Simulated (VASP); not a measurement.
**TiPd: relaxation of cell and atoms with PBEsol**

The system is TiPd.

```
Pd Ti
1.0
     3.18000    0.00000    0.00000
     0.00000    3.18000    0.00000
     0.00000    0.00000    3.18000
Pd Ti
1 1
Direct
  0.00000 0.00000 0.00000
  0.50000 0.50000 0.50000
```

| Item | Value |
| --- | --- |
| Program | VASP 6.6.1 |
| Task | relaxation of cell and atoms |
| Functional | PBEsol |
| Potentials or basis | VASP PAW PBE potentials, release 64 (Pd, Ti_sv) |
| Cutoff | 600 eV |
| k mesh | 8 × 8 × 8 |
| Occupations | fermi-dirac, width 0.05 eV |
| Spin | no spin polarisation |
| Ladder | gaps |
| Further INCAR settings | ALGO = Fast; EDIFF = 1e-07; IBRION = 2; EDIFFG = -0.01; NSW = 60; ISIF = 3 |

* Relaxed volume: 15.36 Å³/atom
* Relaxed cell: a = 3.132 Å, b = 3.132 Å, c = 3.132 Å, α = 90.00°, β = 90.00°, γ = 90.00°
* Space group after relaxing (to 0.05 Å): Pm-3m (No. 221)
* Energy gained by relaxing: 16.1 meV/atom
* Ionic steps: 4
* Pressure after relaxing: 0.0 GPa
* Band gap on the k mesh: none (metal or under the smearing width)

The path:
```csv
step,energy change (eV),largest force (eV/Å),pressure (GPa),volume (Å³)
1,0.0000,0.0000,-6.95,32.16
2,0.0244,0.0000,11.13,29.02
3,-0.0322,0.0000,-0.11,30.75
4,-0.0322,0.0000,0.05,30.73
```

Final structure:
```
Pd Ti
1.0
     3.13212    0.00000    0.00000
     0.00000    3.13212    0.00000
     0.00000    0.00000    3.13212
Pd Ti
1 1
Direct
  0.00000 0.00000 0.00000
  0.50000 0.50000 0.50000
```

Levels at points of the mesh, in eV from the Fermi level:
```tsv
k point	band 8	band 9	band 10	band 11	band 12	band 13	band 14	band 15
(0.00, 0.00, 0.00)	-3.12	-3.12	-3.12	0.50	0.50	2.28	2.28	2.28
(0.50, 0.00, 0.00)	-3.44	-3.44	-2.71	-0.92	-0.50	0.39	0.39	1.62
(0.50, 0.50, 0.00)	-4.12	-1.96	-0.71	0.50	0.50	0.95	2.33	2.33
(0.50, 0.50, 0.50)	-1.92	-1.92	-1.77	-1.77	-1.77	2.48	2.48	7.07
```

It took 3.4 min on 1 thread of Intel(R) Xeon(R) Platinum 8259CL CPU @ 2.50GHz (Skylake/Cascade Lake), on a shared host, peak memory 0.18 GiB.

Caveat: the PAW data sets were made with another functional, which shifts forces and pressure a little.
